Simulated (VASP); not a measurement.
Write the native input for VASP 6.6.1 that does the following.

| Item | Value |
| --- | --- |
| Task | density of states |
| Functional | PBE |
| Potentials or basis | VASP PAW PBE potentials, release 64 (Sr_sv, Sn_d, O) |
| Cutoff | 520 eV |
| k mesh | 5 × 5 × 5 |
| Occupations | fermi-dirac, width 0.01 eV |
| Spin | no spin polarisation |
| Dipole correction | no |
| k mesh for the DOS | 8 × 8 × 8 |
| Occupations for the DOS | tetrahedron |
| Further INCAR settings | ALGO = Normal; EDIFF = 1e-06 |

Sr3SnO:

```
Sr Sn O
1.0
     5.12000    0.00000    0.00000
     0.00000    5.12000    0.00000
     0.00000    0.00000    5.12000
Sr Sn O
3 1 1
Direct
  0.00000 0.50000 0.50000
  0.50000 0.00000 0.50000
  0.50000 0.50000 0.00000
  0.00000 0.00000 0.00000
  0.50000 0.50000 0.50000
```

The input as run:

POSCAR

```
Sr3SnO
1.0
    5.1200000000      0.0000000000      0.0000000000
    0.0000000000      5.1200000000      0.0000000000
    0.0000000000      0.0000000000      5.1200000000
Sr Sn O
3 1 1
Direct
    0.0000000000      0.5000000000      0.5000000000
    0.5000000000      0.0000000000      0.5000000000
    0.5000000000      0.5000000000      0.0000000000
    0.0000000000      0.0000000000      0.0000000000
    0.5000000000      0.5000000000      0.5000000000
```

INCAR.step1

```
SYSTEM = Sr3SnO
  ALGO = Normal
  EDIFF = 1E-6
  ENCUT = 520
  GGA = PE
  ISIF = 2
  ISMEAR = -1
  LASPH = .True.
  LCHARG = .True.
  LREAL = .False.
  LWAVE = .False.
  NBANDS = 33
  NELM = 100
  PREC = Accurate
  SIGMA = 0.01
```

KPOINTS.step1

```
k-points
0
Gamma
  5 5 5
  0 0 0
```

INCAR.step2

```
SYSTEM = Sr3SnO
  ALGO = Normal
  EDIFF = 1E-6
  ENCUT = 520
  GGA = PE
  ICHARG = 11
  ISIF = 2
  ISMEAR = -5
  LASPH = .True.
  LCHARG = .False.
  LORBIT = 11
  LREAL = .False.
  LWAVE = .False.
  NEDOS = 1001
  NELM = 100
  PREC = Accurate
  SIGMA = 0.01
```

KPOINTS.step2

```
k-points
0
Gamma
  8 8 8
  0 0 0
```

Potentials or basis: VASP PAW PBE potentials, release 64 (Sr_sv, Sn_d, O).

Command:

```console
$ cat potpaw_PBE.64/Sr_sv/POTCAR potpaw_PBE.64/Sn_d/POTCAR potpaw_PBE.64/O/POTCAR > POTCAR
$ cp INCAR.step1 INCAR
$ cp KPOINTS.step1 KPOINTS
$ mpirun -np 1 vasp_std > vasp.out
$ cp INCAR.step2 INCAR
$ cp KPOINTS.step2 KPOINTS
$ mpirun -np 1 vasp_std > vasp.out
```

It gave:

| Item | Value |
| --- | --- |
| Valence electrons inside the program's atomic spheres | Sr 8.04; Sn 12.32; O 4.98 |

Run time: 71 s on 1 thread of Intel(R) Xeon(R) 6975P-C (Granite Rapids), with other jobs on the host, peak memory 0.31 GiB.
